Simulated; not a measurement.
# GdS: convergence with k mesh

Input of the first run (k mesh 3 × 3 × 3); the others differ in this setting and in those tied to it:

The input input.yaml:

```yaml
crystal:
  lattice:
    - [0.0, 2.7955983963, 2.7955983963]
    - [2.7955983963, 0.0, 2.7955983963]
    - [2.7955983963, 2.7955983963, 0.0]
  atoms:
    - { symbol: Gd, position: [-0.008131, -0.010921, 0.011952], spin: 7.0 }
    - { symbol: S, position: [0.490442, 0.493004, 0.508105] }
hamiltonian:
  xc: pbe
  pseudopotentials: { kind: paw }
magnetization:
  spin_polarized: true
kpoints:
  mp_grid: { grid: [3, 3, 3] }
scf:
  occupations: { method: gaussian, width: 0.05 }
output:
  forces: true
  stress: true
  eigenvalues: true
```

Potentials or basis: built-in PAW.

The run is started by

```sh
$ dft run input.yaml --threads 2 --pin off --max-ram 5632MiB --backend cpu --events-out ev --progress --plain --runs-dir out
```

The cell isn't the ideal one: atoms moved at random, drawn with an rms of 0.05 Å.

The cell comes from a database or a generator and needn't be the stable form of this composition.

Hardware: 2 threads of Arm Neoverse V1, with other jobs on the host.

Question: The values tried are 3 × 3 × 3, 4 × 4 × 4, 5 × 5 × 5, 6 × 6 × 6, 7 × 7 × 7, 9 × 9 × 9, 11 × 11 × 11, 13 × 13 × 13, loosest first. From which on does the largest force stay within 0.005 eV/Å of the tightest run that finished?

Answer: From 4 × 4 × 4 on.

```
      k mesh  energy less the tightest run, at zero smearing (meV/atom)  pressure (GPa)  largest force (eV/Å)  absolute moment (μB)  SCF cycles  CPU time (s)  peak memory (GiB)
   3 × 3 × 3                                                       6.66            1.56                 0.134                  6.82           9           4.6               0.34
   4 × 4 × 4                                                       8.21            0.92                 0.112                  7.01          12            13               0.39
   5 × 5 × 5                                                     -10.97            0.66                 0.117                  6.89          12            20               0.44
   6 × 6 × 6                                                      -6.08            0.79                 0.116                  6.96          10            29               0.51
   7 × 7 × 7                                                       0.09            0.91                 0.117                  6.86          10            43               0.59
   9 × 9 × 9                                                      -2.50            0.85                 0.116                  6.90          10            91               0.86
11 × 11 × 11                                                       0.75            0.89                 0.116                  6.85          10           160                1.3
13 × 13 × 13                                                       0.00            0.87                 0.115                  6.87          11           290                1.9
```

Against the tightest run, the energy stays within 1 meV/atom from 11 × 11 × 11 on; the pressure stays within 0.1 GPa from 6 × 6 × 6 on. Not settled before the last step: the absolute moment (to 0.02 μB). Meshes of other sizes hit other points, so gaps and Fermi surfaces needn't settle smoothly. The tightest run that finished is the yardstick and may itself not be fully converged.

Caveat, for the tightest run too: spin-orbit coupling is left out, which moves the levels of the heavy elements; a cell with one magnetic atom can't hold antiferromagnetic order, which such compounds often take; without U or exact exchange the f levels are misplaced, which can shift volumes. The state reached can hang on the start; a lower one may exist.
